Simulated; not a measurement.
pyridine on a (111) slab of CdS (F-43m (No. 216)), 4 planes, outer planes Cd (top) and S (bottom), 1 a cell of 59.3 Å², relaxed and still whole (its atoms last):

```yaml
crystal:
  lattice:
    - [8.27508, 0.00000, 0.00000]
    - [-4.13754, 7.16643, 0.00000]
    - [0.00000, 0.00000, 26.04406]
  atoms:
    - { symbol: S, position: [0.50000, 0.00000, 0.30717] }
    - { symbol: S, position: [0.50000, 0.50000, 0.30717] }
    - { symbol: S, position: [0.00000, 0.00000, 0.30717] }
    - { symbol: S, position: [0.00000, 0.50000, 0.30717] }
    - { symbol: Cd, position: [0.16667, 0.83333, 0.33960] }
    - { symbol: Cd, position: [0.16667, 0.33333, 0.33960] }
    - { symbol: Cd, position: [0.66667, 0.83333, 0.33960] }
    - { symbol: Cd, position: [0.66667, 0.33333, 0.33960] }
    - { symbol: S, position: [0.67421, 0.83184, 0.44267] }
    - { symbol: S, position: [0.65805, 0.33021, 0.45593] }
    - { symbol: S, position: [0.16636, 0.84611, 0.45121] }
    - { symbol: S, position: [0.17214, 0.32338, 0.44689] }
    - { symbol: Cd, position: [0.32928, 0.66644, 0.45264] }
    - { symbol: Cd, position: [0.34344, 0.16602, 0.41135] }
    - { symbol: Cd, position: [0.83835, 0.65513, 0.42285] }
    - { symbol: Cd, position: [0.83445, 0.17339, 0.43270] }
    - { symbol: C, position: [0.49422, 0.72796, 0.64683] }
    - { symbol: C, position: [0.41693, 0.82966, 0.62623] }
    - { symbol: C, position: [0.35784, 0.79865, 0.57523] }
    - { symbol: N, position: [0.37257, 0.67449, 0.54545] }
    - { symbol: C, position: [0.44709, 0.57664, 0.56519] }
    - { symbol: C, position: [0.50950, 0.59893, 0.61577] }
    - { symbol: H, position: [0.54268, 0.74943, 0.68653] }
    - { symbol: H, position: [0.40311, 0.93246, 0.64904] }
    - { symbol: H, position: [0.29743, 0.87500, 0.55684] }
    - { symbol: H, position: [0.45729, 0.47856, 0.53916] }
    - { symbol: H, position: [0.57011, 0.51735, 0.63013] }
```

The calculation used an electronic-structure code, DFT PBE+D3(BJ), scalar-relativistic, plane waves, PAW. Cutoff 420 eV; k points 2×2×1 on the computed 27-atom cell (Γ-centred); Gaussian smearing, width 0.05 eV; no spin polarisation. A dipole correction removes the field between periodic images along c.

It binds with 0.71 eV a molecule against the clean slab and the free molecule (no zero-point or thermal terms); its shortest contact is N–Cd 2.44 Å. Take first-order desorption with no barrier to adsorption, no reaction on the face and an assumed prefactor of 10^13 s⁻¹.

Task: How long does a molecule stay at 473 K?

Result: τ = ν⁻¹·exp(E/k_BT) with k_BT = 0.0408 eV: E/k_BT = 17.4, so τ ≈ 4×10^-6 s. At about one hit a site a second (10⁻⁶ mbar) the coverage is near τ × 1 s⁻¹, so a layer needs roughly 3×10^-1 mbar.

Task: Where does its peak lie in a desorption experiment heated at 5 K/s?

Result: The peak obeys E/(k_B·T_p²) = (ν/β)·exp(−E/k_BT_p). Solving gives T_p ≈ 270 K (E/k_BT_p = 30.5). An error of 0.1 eV in E moves it by about 38 K, and larger molecules have larger prefactors, which lowers it.

Task: Is this physisorption or chemisorption?

Result: The tightest contact, N–Cd 2.44 Å, is 1.13 times the sum of covalent radii, and deformation and lateral interaction add up to +0.13 eV. This is chemisorption.

The clean reference is an ideal cut relaxed in this small cell. Real faces with dangling bonds reconstruct or are passivated, and a lower clean face would weaken the binding, shorten τ and lower T_p.

The molecule may also break up before it leaves, which wasn't tried.

The reference crystal is the zinc-blende form of CdS, which isn't its usual structure.

Wall-clock times, where recorded: PBE+D3(BJ) cell relaxation (2 atoms), 2.3 s; PBE+D3(BJ) single point (3 runs, 11 to 27 atoms), 8.2 to 31 s each; PBE+D3(BJ) relaxation (5 runs, 11 to 27 atoms), 29 s to 21 min each. They ran on 4 threads of Arm Neoverse V1 or Intel Xeon Platinum 8488C (Sapphire Rapids). Launch command of the longest: `dft run input.yaml --threads 4 --pin off --max-ram 12288MiB --backend cpu --events-out ev --progress --plain --runs-dir out`. This isn't a like-for-like benchmark. The hosts were shared, and the program was a development build.
